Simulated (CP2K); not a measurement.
The system is Ga2O3.

```
Ga O
1.0
     5.32209    0.00000    0.00000
     2.98980    4.40292    0.00000
     2.98980    1.58374    4.10822
Ga O
4 6
Direct
  0.32754 0.37303 0.43393
  0.12269 0.19965 0.13099
  0.65757 0.66816 0.60678
  0.81180 0.86061 0.86442
  0.57197 0.93750 0.25977
  0.29310 0.54461 0.89917
  0.96916 0.19729 0.57532
  0.48827 0.00283 0.76204
  0.74937 0.42509 0.02939
  0.00853 0.79124 0.43819
```

The cell isn't the ideal one: all atoms moved at random.

Base run:

| Property | Result |
| --- | --- |
| Program | CP2K 2026.2 |
| Functional | PBE |
| Dispersion | D2 |
| Potentials or basis | POTENTIAL_UZH Ga GTH-PBE-q13, O GTH-PBE-q6; DZVP-MOLOPT-PBE-GTH basis |
| Density cutoff | 8163 eV |
| k mesh | 5 × 5 × 5 |
| Occupations | fermi-dirac, width 0.05 eV |
| Spin | no spin polarisation |

Its results: band gap on the k mesh 1.75 eV, direct; pressure 20.2 GPa; largest force 6.947 eV/Å.

Question: After a change of settings the same cell gave: band gap on the k mesh 1.75 eV, direct; pressure 19.0 GPa; largest force 6.910 eV/Å. Which change was it?
A. dispersion from D2 to D4
B. dispersion from D2 to D3(BJ)
C. dispersion from D2 to none
D. dispersion from D2 to D3(BJ)+ATM

Answer: A.

Caveats: the basis of atomic orbitals isn't converged, which shifts pressures, moduli and gaps; forces of over 1 eV/Å show positions far from the minimum, so gaps and moduli don't describe the material at rest.

Cost: 7 timed runs behind this (inputs of 10 atoms) needed 2 to 2.9 min of wall time each (median 2 min), on 2 MPI ranks of Arm Neoverse V2. Among them: PBE+D2 single point, 2 min; PBE single point, 2 min; PBE+D3 single point, 2 min; PBE+D3(BJ) single point, 2 min; PBE+D4 single point, 2 min. This isn't a like-for-like benchmark. The hosts were shared with other jobs, which can slow a run.
